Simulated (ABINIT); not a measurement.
LuAs:

```xyz
2
Lattice="0.0000 2.8382 2.8382 2.8382 0.0000 2.8382 2.8382 2.8382 0.0000" Properties=species:S:1:pos:R:3 pbc="T T T"
Lu    2.8382    2.8382    2.8382
As    0.0000    0.0000    0.0000
```

The cell is a database's computed one.

Base run:

```yaml
Program: ABINIT 10.8.3 (patched build)
Functional: WC
Potentials_or_basis: JTH PAW PBE v2.0
Cutoff: 626 eV
k_mesh: 8 × 8 × 8
Occupations: fermi-dirac, width 0.05 eV
Spin: no spin polarisation
```

Its results: band gap on the k mesh none (metal or under the smearing width); pressure -2.7 GPa.

Q: The run is repeated on the same cell with these changes: functional from WC to rPW86PBE. What comes out?

A: Band gap on the k mesh none (metal or under the smearing width); pressure 4.5 GPa.

Caveats: the PAW data sets were made with another functional, which shifts forces and pressure a little; spin-orbit coupling is left out, which moves the levels of the heavy elements.

Wall time of the runs with 2 atoms in the input: rPW86PBE band structure, 3.8 min; WC band structure, 5.4 min. They ran on one thread of Arm Neoverse V1. Launch command: `abinit run.abi > log 2>&1`. Each time covers all that its run computed. The hosts were shared with other jobs.
